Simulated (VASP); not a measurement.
Crystal: FePt3 (Isoferroplatinum).

```
Pt Fe
1.0
     3.86400    0.00000    0.00000
     0.00000    3.86400    0.00000
     0.00000    0.00000    3.86400
Pt Fe
3 1
Direct
  0.50000 0.50000 0.00000
  0.50000 0.00000 0.50000
  0.00000 0.50000 0.50000
  0.00000 0.00000 0.00000
```

Base run:

| Quantity | Value |
| --- | --- |
| Program | VASP 6.6.1 |
| Functional | SCAN |
| Potentials or basis | VASP PAW PBE potentials, release 64 (Pt, Fe) |
| Cutoff | 520 eV |
| k mesh | 7 × 7 × 7 |
| Occupations | fermi-dirac, width 0.05 eV |
| Spin | collinear spin, ferromagnetic start |
| Starting moments | [0.0, 0.0, 0.0, 3.0] μB |

Its results: pressure -3.8 GPa; net moment 4.71 μB per cell; site moments Pt +0.40; Fe +3.54 μB.

**Question.** The run is repeated on the same cell with these changes: functional from SCAN to r2SCAN; further incar settings from ALGO = Normal; EDIFF = 1e-06; NBANDS = 31 to ALGO = Normal; EDIFF = 1e-07; NBANDS = 31. What comes out?

**Answer.** Pressure 5.8 GPa; net moment 4.84 μB per cell; site moments Pt +0.45; Fe +3.50 μB.

Caveats: the PAW data sets were made with another functional, which shifts forces and pressure a little.

Wall times with 4 atoms in the input: SCAN band structure, 7.9 min; r2SCAN band structure, 8.1 min. They ran on one MPI rank of Intel Xeon 6975P-C (Granite Rapids). Launch command: `mpirun -np 1 vasp_std > vasp.out`. The times give a sense of scale, and aren't a controlled comparison. The hosts were shared with other jobs, which can slow a run.
